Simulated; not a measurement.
Input and command of a calculation (plane waves; scalar-relativistic PAW potentials unless the input names others):

```yaml
crystal:
  lattice:
    - [2.0463168695, 1.1814415955, 10.1499593682]
    - [-2.0463168695, 1.1814415955, 10.1499593682]
    - [0.0, -2.3628831909, 10.1499593682]
  atoms:
    - { symbol: As, position: [0.6056733879, 0.6056733879, 0.6056733879] }
    - { symbol: As, position: [0.3943266121, 0.3943266121, 0.3943266121] }
    - { symbol: Te, position: [0.7799556683, 0.7799556683, 0.7799556683] }
    - { symbol: Te, position: [0.0, 0.0, 0.0] }
    - { symbol: Te, position: [0.2200443317, 0.2200443317, 0.2200443317] }
basis:
  ecutwfc: 420
  ecutrho_ratio: 4
kpoints:
  mp_grid: { grid: [12, 12, 12], shift: [0.5, 0.5, 0.5] }
hamiltonian:
  xc: pbe
scf:
  occupations: { method: gaussian, width: 0.01 }
output:
  forces: true
  eigenvalues: true
  stress: true
```

```bash
dft run input.yaml --threads 2 --pin off --max-ram 5120MiB --backend cpu --events-out ev --progress --plain --runs-dir out
```

Abridged log:
```
Basis set: ecut = 420 eV, 2859 PW (Γ), FFT grids on a1−a3, a2−a3, a3, exchange–correlation on 60×60×144 points (8 copies of the dense FFT grid, shifted against one another)
Bands: 47, of which v1, the nominal top of the filled ones, is band 39 counted from 1 (38 counted from 0)
Symmetry: 12 space group operations
k-points: 182 of 1728
SCF iter   1: F=—  HF=-30652.176836 eV  |F-HF|=—  |Δ(HF+E_count)|=         —  Δρ=1.54e-3  dr2=5.50e-3  ethr=1.77e-3  ⟨swp⟩=7.8  Hψ=34730  notcnv=0
SCF iter   2: F=—  HF=-30652.174070 eV  |F-HF|=—  |Δ(HF+E_count)|=   2.77e-3  Δρ=7.11e-4  dr2=1.21e-3  ethr=7.05e-6  ⟨swp⟩=3.0  Hψ=19458  notcnv=0  defer=271
SCF iter   3: F=—  HF=-30652.174333 eV  |F-HF|=—  |Δ(HF+E_count)|=   2.63e-4  Δρ=4.02e-4  dr2=4.00e-4  ethr=1.55e-6  ⟨swp⟩=2.0  Hψ=10810  notcnv=0  defer=89
automatic band count: iteration 3 solves 46 bands in place of 47: the levels show a gap, and the empty bands left out lie too high to hold charge; the band table lists the bands solved (type scf.n_extra_bands for more)
SCF iter   4: F=—  HF=-30652.174412 eV  |F-HF|=—  |Δ(HF+E_count)|=   7.87e-5  Δρ=1.42e-4  dr2=1.16e-4  ethr=5.13e-7  ⟨swp⟩=2.0  Hψ=9886  notcnv=0  defer=89
SCF iter   5: F=—  HF=-30652.174420 eV  |F-HF|=—  |Δ(HF+E_count)|=   7.96e-6  Δρ=5.08e-5  dr2=5.76e-6  ethr=1.49e-7  ⟨swp⟩=2.0  Hψ=9663  notcnv=0  defer=89
SCF iter   6: F=—  HF=-30652.174434 eV  |F-HF|=—  |Δ(HF+E_count)|=   1.44e-5  Δρ=1.54e-5  dr2=4.65e-7  ethr=7.39e-9  ⟨swp⟩=3.0  Hψ=15381  notcnv=0  defer=89
SCF iter   7: F=-30652.174435 eV  HF=-30652.174435 eV  |F-HF|=6.47e-8  |Δ(HF+E_count)|=   4.44e-7  Δρ=6.55e-6  dr2=7.08e-8  ethr=1.28e-10  ⟨swp⟩=7.8  Hψ=34167  notcnv=0
SCF 1 converged in 7 iterations: F = -30652.174435 eV  dr2 = 7.08e-8
SCF converged after 7 iterations
Free energy (F): -30652.174435 eV
Harris-Foulkes:  -30652.174435 eV  (|F-HF|=6.47e-8)
Internal energy: -30652.174435 eV  (E = F + TS)
E sigma→0 (E₀):  -30652.174435 eV
Fermi energy:    9.006368 eV
--- Forces (eV/Å), atoms counted from 1 ---
  atom   1  As     0.00000000     0.00000000    -0.00085741
  atom   2  As     0.00000000     0.00000000     0.00085741
  atom   3  Te     0.00000000     0.00000000     0.00234012
  atom   4  Te     0.00000000     0.00000000     0.00000000
  atom   5  Te     0.00000000     0.00000000    -0.00234012
--- Stress (GPa, compression-positive) ---
        0.041298       0.000000       0.000000
        0.000000       0.041298       0.000000
        0.000000       0.000000       0.069332
  P = ⅓ Tr σ = 0.0506 GPa (0.506 kbar)
```

Apart from outputs, empty bands and the relaxation, which only the reference makes, the input differs from a reference run on usual settings in basis.ecutrho_ratio: not typed → 4; kpoints.mp_grid.shift: not typed → [0.5, 0.5, 0.5]. The reference, at the same geometry, ended its own course with pressure 0.05 GPa, largest force 0.002 eV/Å, gap on the mesh 0.38 eV. This run converged in 7 SCF iterations with an energy at zero smearing within 0.01 meV/atom of the reference's, pressure 0.05 GPa, largest force 0.002 eV/Å, gap on the mesh 0.38 eV.

The run took 67 s on 2 threads of Intel(R) Xeon(R) Processor @ 2.50GHz (Skylake/Cascade Lake), on a shared host, peak memory 1 GiB.